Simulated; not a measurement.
# BN (Qingsongite): a point defect seen from the nuclei (Se on an N site)

How do the nuclei near a point defect see it? The defect is Se on an N site in BN (Qingsongite) (cell charge 0), first unrelaxed. The cell is a supercell built from a structure deposited in the COD. Planned: a relaxation, then a check of n_extra_bands with algorithm.

Method: DFT, PBE, plane-wave PAW, default files, scalar-relativistic, as far as a step names no other.

### 1 The structure to begin with

Symmetry: Cm, No. 8, monoclinic system. Conventional cell: a = 13.282 Å, b = 7.669 Å, c = 7.669 Å, α = 90.00°, β = 125.26°, γ = 90.00°. B (site symmetry m) has 3 N at 1.57 Å and 1 Se at 1.66 Å as nearest neighbours. B (site symmetry m) is surrounded by 1 Se at 1.47 Å and 3 N at 1.57 Å. B (site symmetry m) has 4 N at 1.57 Å as nearest neighbours. B (site symmetry 1) is surrounded by 3 N at 1.57 Å and 1 Se at 1.57 Å. B (site symmetry 1) has 4 N at 1.57 Å as nearest neighbours. Only part of the 36 independent sites is listed.

As a file:

```xyz
54
Lattice="0.0000 5.4225 5.4225 5.4225 0.0000 5.4225 5.4225 5.4225 0.0000" Properties=species:S:1:pos:R:3 pbc="T T T"
B     0.0000    0.0000    0.0000
B     1.8075    1.8075    0.0000
B     3.6150    3.6150    0.0000
B     1.8075    0.0000    1.8075
B     3.6150    1.8075    1.8075
B     5.4225    3.6150    1.8075
B     3.6150    0.0000    3.6150
B     5.4225    1.8075    3.6150
B     7.2300    3.6150    3.6150
B     0.0000    1.8075    1.8075
B     1.8075    3.6150    1.8075
B     3.6150    5.4225    1.8075
B     1.8075    1.8075    3.6150
B     3.6150    3.6150    3.6150
B     5.4225    5.4225    3.6150
B     3.6150    1.8075    5.4225
B     5.4225    3.6150    5.4225
B     7.2300    5.4225    5.4225
B     0.0000    3.6150    3.6150
B     1.8075    5.4225    3.6150
B     3.6150    7.2300    3.6150
B     1.8075    3.6150    5.4225
B     3.6150    5.4225    5.4225
B     5.4225    7.2300    5.4225
B     3.6150    3.6150    7.2300
B     5.4225    5.4225    7.2300
B     7.2300    7.2300    7.2300
Se    0.9886    0.9886    0.9037
N     2.7113    2.7113    0.9037
N     4.5187    4.5187    0.9037
N     2.7112    0.9037    2.7113
N     4.5188    2.7113    2.7113
N     6.3263    4.5187    2.7113
N     4.5187    0.9037    4.5187
N     6.3263    2.7113    4.5187
N     8.1338    4.5187    4.5187
N     0.9037    2.7112    2.7112
N     2.7113    4.5188    2.7112
N     4.5187    6.3263    2.7112
N     2.7112    2.7112    4.5188
N     4.5188    4.5188    4.5188
N     6.3263    6.3263    4.5188
N     4.5187    2.7112    6.3263
N     6.3263    4.5188    6.3263
N     8.1338    6.3263    6.3263
N     0.9037    4.5187    4.5187
N     2.7113    6.3263    4.5187
N     4.5187    8.1338    4.5187
N     2.7112    4.5187    6.3263
N     4.5188    6.3263    6.3263
N     6.3263    8.1338    6.3263
N     4.5187    4.5187    8.1338
N     6.3263    6.3263    8.1338
N     8.1338    8.1338    8.1338
```

Atom 28 of the input is the impurity.

### 2 Relaxing the atoms in the given cell

Contents of input.yaml:

```yaml
crystal:
  lattice:
    - [0.0, 5.4225, 5.4225]
    - [5.4225, 0.0, 5.4225]
    - [5.4225, 5.4225, 0.0]
  atoms:
    - { symbol: B, position: [0.0, 0.0, 0.0] }
    - { symbol: B, position: [0.0, 0.0, 0.3333333333] }
    - { symbol: B, position: [0.0, 0.0, 0.6666666667] }
    - { symbol: B, position: [0.0, 0.3333333333, 0.0] }
    - { symbol: B, position: [0.0, 0.3333333333, 0.3333333333] }
    - { symbol: B, position: [0.0, 0.3333333333, 0.6666666667] }
    - { symbol: B, position: [0.0, 0.6666666667, 0.0] }
    - { symbol: B, position: [0.0, 0.6666666667, 0.3333333333] }
    - { symbol: B, position: [0.0, 0.6666666667, 0.6666666667] }
    - { symbol: B, position: [0.3333333333, 0.0, 0.0] }
    - { symbol: B, position: [0.3333333333, 0.0, 0.3333333333] }
    - { symbol: B, position: [0.3333333333, 0.0, 0.6666666667] }
    - { symbol: B, position: [0.3333333333, 0.3333333333, 0.0] }
    - { symbol: B, position: [0.3333333333, 0.3333333333, 0.3333333333] }
    - { symbol: B, position: [0.3333333333, 0.3333333333, 0.6666666667] }
    - { symbol: B, position: [0.3333333333, 0.6666666667, 0.0] }
    - { symbol: B, position: [0.3333333333, 0.6666666667, 0.3333333333] }
    - { symbol: B, position: [0.3333333333, 0.6666666667, 0.6666666667] }
    - { symbol: B, position: [0.6666666667, 0.0, 0.0] }
    - { symbol: B, position: [0.6666666667, 0.0, 0.3333333333] }
    - { symbol: B, position: [0.6666666667, 0.0, 0.6666666667] }
    - { symbol: B, position: [0.6666666667, 0.3333333333, 0.0] }
    - { symbol: B, position: [0.6666666667, 0.3333333333, 0.3333333333] }
    - { symbol: B, position: [0.6666666667, 0.3333333333, 0.6666666667] }
    - { symbol: B, position: [0.6666666667, 0.6666666667, 0.0] }
    - { symbol: B, position: [0.6666666667, 0.6666666667, 0.3333333333] }
    - { symbol: B, position: [0.6666666667, 0.6666666667, 0.6666666667] }
    - { symbol: Se, position: [0.0833333333, 0.0833333333, 0.0989816162], spin: 1.0 }
    - { symbol: "N", position: [0.0833333333, 0.0833333333, 0.4166666667] }
    - { symbol: "N", position: [0.0833333333, 0.0833333333, 0.75] }
    - { symbol: "N", position: [0.0833333333, 0.4166666667, 0.0833333333] }
    - { symbol: "N", position: [0.0833333333, 0.4166666667, 0.4166666667] }
    - { symbol: "N", position: [0.0833333333, 0.4166666667, 0.75] }
    - { symbol: "N", position: [0.0833333333, 0.75, 0.0833333333] }
    - { symbol: "N", position: [0.0833333333, 0.75, 0.4166666667] }
    - { symbol: "N", position: [0.0833333333, 0.75, 0.75] }
    - { symbol: "N", position: [0.4166666667, 0.0833333333, 0.0833333333] }
    - { symbol: "N", position: [0.4166666667, 0.0833333333, 0.4166666667] }
    - { symbol: "N", position: [0.4166666667, 0.0833333333, 0.75] }
    - { symbol: "N", position: [0.4166666667, 0.4166666667, 0.0833333333] }
    - { symbol: "N", position: [0.4166666667, 0.4166666667, 0.4166666667] }
    - { symbol: "N", position: [0.4166666667, 0.4166666667, 0.75] }
    - { symbol: "N", position: [0.4166666667, 0.75, 0.0833333333] }
    - { symbol: "N", position: [0.4166666667, 0.75, 0.4166666667] }
    - { symbol: "N", position: [0.4166666667, 0.75, 0.75] }
    - { symbol: "N", position: [0.75, 0.0833333333, 0.0833333333] }
    - { symbol: "N", position: [0.75, 0.0833333333, 0.4166666667] }
    - { symbol: "N", position: [0.75, 0.0833333333, 0.75] }
    - { symbol: "N", position: [0.75, 0.4166666667, 0.0833333333] }
    - { symbol: "N", position: [0.75, 0.4166666667, 0.4166666667] }
    - { symbol: "N", position: [0.75, 0.4166666667, 0.75] }
    - { symbol: "N", position: [0.75, 0.75, 0.0833333333] }
    - { symbol: "N", position: [0.75, 0.75, 0.4166666667] }
    - { symbol: "N", position: [0.75, 0.75, 0.75] }
magnetization:
  spin_polarized: true
kpoints:
  mp_grid: { grid: [3, 3, 3] }
scf:
  occupations: { method: fermi_dirac, width: 0.01 }
hamiltonian:
  xc: pbe
  pseudopotentials: { kind: paw }
output:
  forces: true
  stress: true
  populations: true
  efg:
    quadrupole_moments_barn: { B: 0.04059, "N": 0.02044 }
    contact_densities: true
relax:
  f_tol: 0.03
  max_steps: 40
```

On the command line:

```sh
dft run input.yaml --threads 4 --pin off --max-ram 8192MiB --backend cpu --events-out ev --progress --plain --runs-dir out
```

The program printed:

```text
[... 1 line left out ...]
Warning: RAYON_NUM_THREADS=4 ignored (pool sized by the plan → 4); use --threads N
Engine: dft, x86_64-unknown-linux-gnu
Pseudopotentials: kind: paw
Pseudopotential: B, paw, valence charge 3, recommended cutoff 420 eV (normal), B.paw
Pseudopotential: Se, paw, valence charge 16, recommended cutoff 420 eV (normal), Se.paw
Pseudopotential: N, paw, valence charge 5, recommended cutoff 420 eV (normal), N.paw
Functional definition: PBE
  parameter kappa = 0.804
  parameter beta = 0.06672455060314922
  exchange = pbe_x(kappa = kappa, mu = beta*pi^2/3)
  correlation = pbe_c(beta = beta)
Crystal: 54 atoms, lattice volume = 318.881 Å³
Basis set: ecut = 420 eV, 6231 PW (Γ), exchange–correlation on 108×108×108 points (8 copies of the dense FFT grid, shifted against one another)
Bands: 168, of which v1, the nominal top of the filled ones, is band 114 counted from 1 (113 counted from 0)
Symmetry: 2 space group operations
Space group: Cm (ITA 8), of the structure as read, at distance tolerance 6.8e-5 Å
Magnetic group: BNS 8.32 (UNI 39), of the structure as read, at distance tolerance 6.8e-5 Å
k-points: 10 of 27 (time reversal used)
Non-local potential: B, projectors of the file, l = 0: 2, l = 1: 2, l = 2: 1
Non-local potential: Se, projectors of the file, l = 0: 2, l = 1: 2, l = 2: 3, l = 3: 1
Non-local potential: N, projectors of the file, l = 0: 2, l = 1: 2, l = 2: 1
PAW form: soft (Blöchl's): semilocal exchange-correlation on the pseudo side does not see the compensation charge
PAW one-centre angular grid: B, 110 points (default); XC on 64 Gauss nodes
PAW one-centre angular grid: Se, 590 points (default); XC on 64 Gauss nodes
PAW one-centre angular grid: N, 110 points (default); XC on 64 Gauss nodes
Initial density: superposition of atomic densities (chi_scale 0.1, normalization cell, long waves kept (reshape's long-wave potential 0.26 eV rms))
Starting moments: Σ|m| = 1 μB on 1 of 54 sites
Initial wavefunctions: pseudopotential atomic-orbital guess
Functional: x = pbe(κ = 0.804, μ = 0.2195149727645171), c = pbe(β = 0.06672455060314922)
SCF iter   1: F=—  HF=-19723.601340 eV  |F-HF|=—  |Δ(HF+E_count)|=         —  Δρ=7.55e-2 (↑7.51e-2 ↓7.55e-2)  dr2=5.37e1  dr2_m=1.40e0  M=0.275 μB ∫|m|=0.280 μB  β_m=0.30  ethr=3.10e-3  ⟨swp⟩=6.0  Hψ=14118  notcnv=0  defer=541
preconditioner: auto → Kerker (q_TF=auto, 2.578 Å⁻¹)  [metal: Δε(μ)=0.012 eV  Ē_g=18.012 eV  σ=0.010 eV  W_gap=0.29  n_scr=88 (ndim 8)  ℏωp=30.6 eV  f_vac=0.000  D(μ)=8.61/eV (n_scr^D=58)]
spin=Collinear: Kerker preconditioning applied to the charge; magnetization (m = ρ↑ − ρ↓) channel mixes plain (no charge-response kernel on spin).
SCF iter   2: F=—  HF=-19713.548910 eV  |F-HF|=—  |Δ(HF+E_count)|=    1.01e1  Δρ=5.18e-2 (↑5.13e-2 ↓5.18e-2)  dr2=2.49e1  dr2_m=6.93e-1  M=0.216 μB ∫|m|=0.222 μB  β_m=0.30  ethr=3.10e-3  ⟨swp⟩=2.0  Hψ=5646  notcnv=0  defer=958
SCF iter   3: F=—  HF=-19706.263717 eV  |F-HF|=—  |Δ(HF+E_count)|=    7.29e0  Δρ=2.29e-2 (↑2.22e-2 ↓2.29e-2)  dr2=3.46e0  dr2_m=3.44e-1  M=0.188 μB ∫|m|=0.193 μB  β_m=0.30  ethr=3.10e-3  ⟨swp⟩=3.2  Hψ=4856  notcnv=0  defer=958
SCF iter   4: F=—  HF=-19705.630417 eV  |F-HF|=—  |Δ(HF+E_count)|=   6.33e-1  Δρ=9.38e-3 (↑8.25e-3 ↓9.38e-3)  dr2=1.41e-1  dr2_m=1.70e-1  M=0.207 μB ∫|m|=0.211 μB  β_m=0.30  ethr=1.52e-3  ⟨swp⟩=2.9  Hψ=5945  notcnv=0  defer=956
SCF iter   5: F=—  HF=-19705.670497 eV  |F-HF|=—  |Δ(HF+E_count)|=   4.01e-2  Δρ=6.68e-3 (↑5.86e-3 ↓6.68e-3)  dr2=7.59e-2  dr2_m=8.40e-2  M=0.201 μB ∫|m|=0.204 μB  β_m=0.30  ethr=6.23e-5  ⟨swp⟩=3.2  Hψ=4507  notcnv=0  defer=956
SCF iter   6: F=—  HF=-19705.711887 eV  |F-HF|=—  |Δ(HF+E_count)|=   4.14e-2  Δρ=3.84e-3 (↑3.84e-3 ↓3.79e-3)  dr2=6.92e-3  dr2_m=4.16e-2  M=0.192 μB ∫|m|=0.195 μB  β_m=0.30  ethr=3.34e-5  ⟨swp⟩=3.6  Hψ=4961  notcnv=0  defer=956
Mixer restart at iter 6: flushing history
spin-set hold released at iteration 6 (site moments contracting): the magnetisation degrees of freedom join the quasi-Newton model from the next iteration; the mixer history was flushed
[... 121 lines left out ...]
  atom  37  N  V_zz =    -1.476276   η = 0.8375   by run symmetry: allowed   C_q = -0.7296 MHz
            electrostatic potential = -518.555951 V   contact ρ = 1411.490372 e/Å³   contact ρ_s (e/Å³): all electrons +0.103408, valence +0.101761
  atom  38  N  V_zz =    +0.092688   η = 0.0007   by run symmetry: allowed   C_q = +0.0458 MHz
            electrostatic potential = -518.604823 V   contact ρ = 1411.370193 e/Å³   contact ρ_s (e/Å³): all electrons +0.070254, valence +0.069351
  atom  39  N  V_zz =    -1.476290   η = 0.8374   by run symmetry: allowed   C_q = -0.7296 MHz
            electrostatic potential = -518.555958 V   contact ρ = 1411.490359 e/Å³   contact ρ_s (e/Å³): all electrons +0.103405, valence +0.101758
  atom  40  N  V_zz =    +0.092672   η = 0.0013   by run symmetry: allowed   C_q = +0.0458 MHz
            electrostatic potential = -518.604847 V   contact ρ = 1411.370205 e/Å³   contact ρ_s (e/Å³): all electrons +0.070256, valence +0.069353
  atom  41  N  V_zz =    +0.092774   η = 0.0003   by run symmetry: allowed   C_q = +0.0459 MHz
            electrostatic potential = -518.604826 V   contact ρ = 1411.370182 e/Å³   contact ρ_s (e/Å³): all electrons +0.070253, valence +0.069350
  atom  42  N  V_zz =    +0.134639   η = 0.3134   by run symmetry: allowed   C_q = +0.0665 MHz
            electrostatic potential = -518.637434 V   contact ρ = 1411.437213 e/Å³   contact ρ_s (e/Å³): all electrons +0.102521, valence +0.101052
  atom  43  N  V_zz =    -1.476281   η = 0.8374   by run symmetry: allowed   C_q = -0.7296 MHz
            electrostatic potential = -518.555962 V   contact ρ = 1411.490383 e/Å³   contact ρ_s (e/Å³): all electrons +0.103408, valence +0.101760
  atom  44  N  V_zz =    +0.134638   η = 0.3129   by run symmetry: allowed   C_q = +0.0665 MHz
            electrostatic potential = -518.637429 V   contact ρ = 1411.437204 e/Å³   contact ρ_s (e/Å³): all electrons +0.102521, valence +0.101052
  atom  45  N  V_zz =    +0.134633   η = 0.3138   by run symmetry: allowed   C_q = +0.0665 MHz
            electrostatic potential = -518.637452 V   contact ρ = 1411.437206 e/Å³   contact ρ_s (e/Å³): all electrons +0.102521, valence +0.101052
  atom  46  N  V_zz =    -1.476361   η = 0.8374   by run symmetry: allowed   C_q = -0.7297 MHz
            electrostatic potential = -518.555958 V   contact ρ = 1411.490388 e/Å³   contact ρ_s (e/Å³): all electrons +0.103407, valence +0.101760
  atom  47  N  V_zz =    -1.476334   η = 0.8375   by run symmetry: allowed   C_q = -0.7297 MHz
            electrostatic potential = -518.555957 V   contact ρ = 1411.490400 e/Å³   contact ρ_s (e/Å³): all electrons +0.103409, valence +0.101762
  atom  48  N  V_zz =    -0.013218   η = 0.0021   by run symmetry: allowed   C_q = -0.0065 MHz
            electrostatic potential = -518.680569 V   contact ρ = 1411.463167 e/Å³   contact ρ_s (e/Å³): all electrons +0.078289, valence +0.077418
  atom  49  N  V_zz =    -1.476281   η = 0.8374   by run symmetry: allowed   C_q = -0.7296 MHz
            electrostatic potential = -518.555962 V   contact ρ = 1411.490383 e/Å³   contact ρ_s (e/Å³): all electrons +0.103408, valence +0.101760
  atom  50  N  V_zz =    +0.134638   η = 0.3129   by run symmetry: allowed   C_q = +0.0665 MHz
            electrostatic potential = -518.637429 V   contact ρ = 1411.437204 e/Å³   contact ρ_s (e/Å³): all electrons +0.102521, valence +0.101052
  atom  51  N  V_zz =    +0.134633   η = 0.3138   by run symmetry: allowed   C_q = +0.0665 MHz
            electrostatic potential = -518.637452 V   contact ρ = 1411.437206 e/Å³   contact ρ_s (e/Å³): all electrons +0.102521, valence +0.101052
  atom  52  N  V_zz =    -0.013216   η = 0.0029   by run symmetry: allowed   C_q = -0.0065 MHz
            electrostatic potential = -518.680546 V   contact ρ = 1411.463136 e/Å³   contact ρ_s (e/Å³): all electrons +0.078287, valence +0.077416
  atom  53  N  V_zz =    +0.134668   η = 0.3133   by run symmetry: allowed   C_q = +0.0666 MHz
            electrostatic potential = -518.637426 V   contact ρ = 1411.437200 e/Å³   contact ρ_s (e/Å³): all electrons +0.102521, valence +0.101052
  atom  54  N  V_zz =    -0.013293   η = 0.0027   by run symmetry: allowed   C_q = -0.0066 MHz
            electrostatic potential = -518.680581 V   contact ρ = 1411.463178 e/Å³   contact ρ_s (e/Å³): all electrons +0.078291, valence +0.077420
--- Band table (eV; the first three rows and the last of 20) ---
[... 4 lines left out ...]
--- Relaxed structure (6 steps of the walk, 6 accepted, 0 SCFs on fresh bases) ---
  F+E_penalty+E_count = -19714.54810457 eV   max|allowed force component| = 1.438e-3 eV/Å
  atoms:
[... 54 lines left out ...]
--- Löwdin populations: 54 sites ---
  site symbol       q [e]    m [muB]
[... 54 lines left out ...]
  spilling = 0.003917 (of n_electrons = 227.000000)
```

It took 79 s on 4 threads of AMD EPYC 9R45 (Zen 5), shared host; peak memory 2.2 GiB.

Relaxation path:

| step | energy change (eV) | largest force component (eV/Å) |
| --- | --- | --- |
| 1 | 0.0000 | 15.823 |
| 2 | -7.0496 | 5.549 |
| 3 | -8.6932 | 0.769 |
| 4 | -8.8327 | 0.032 |
| 5 | -8.8327 | 0.032 |
| 6 | -8.8331 | 0.001 |

Largest displacement: 0.273 Å (atom 2, B); mean 0.037 Å.

State: no gap over 0.1 eV on the mesh, largest force 0.002 eV/Å, pressure 19.3 GPa, net moment 0.31 μB.

The printed gradients, by site:

| site | atoms | distance from the defect (Å) | V_zz (10²¹ V/m²) | η | C_Q (MHz) |
| --- | --- | --- | --- | --- | --- |
| Se | 28 | 0.00 | <0.01 | – | – |
| B1 | 1, 2, 4, 10 | 1.84 | 0.34 | 0.00 | 0.334 (¹¹B) |
| N29 | 29, 30, 31, 33, … | 2.60 | -1.48 | 0.84 | -0.730 (¹⁴N) |
| B5 | 5, 6, 8, 11, … | 3.01 | -0.18 | 0.72 | -0.180 (¹¹B) |
| N42 | 42, 44, 45, 50, … | 3.62 | 0.13 | 0.31 | 0.067 (¹⁴N) |
| B3 | 3, 7, 9, 19, … | 3.94 | -0.13 | 0.87 | -0.127 (¹¹B) |
| N36 | 36, 48, 52, 54 | 4.43 | -0.013 | 0.00 | -0.007 (¹⁴N) |
| N32 | 32, 38, 40, 41 | 4.43 | 0.093 | 0.00 | 0.046 (¹⁴N) |
| B18 | 18, 24, 26, 27 | 4.70 | -0.020 | 0.00 | -0.020 (¹¹B) |
| B14 | 14 | 4.70 | <0.01 | – | ≈0 (¹¹B) |

V_zz is the principal component of the electric field gradient with the largest magnitude, η = (V_xx − V_yy)/V_zz and C_Q = eQV_zz/h. Quadrupole moments are those of Pyykkö's year-2017 table. A dash under C_Q marks elements without a common quadrupolar isotope.

Direction of the V_zz axis (Cartesian unit vector):

| site | atom | x | y | z |
| --- | --- | --- | --- | --- |
| B1 | 1 | 0.58 | 0.58 | 0.58 |
| B3 | 3 | 0.00 | 0.00 | 1.00 |
| B5 | 5 | 0.00 | 0.71 | 0.71 |
| N29 | 29 | 0.70 | 0.70 | -0.12 |
| N32 | 32 | 0.58 | -0.58 | -0.58 |
| N42 | 42 | 0.71 | 0.71 | 0.00 |

[end of part 1 of 2]
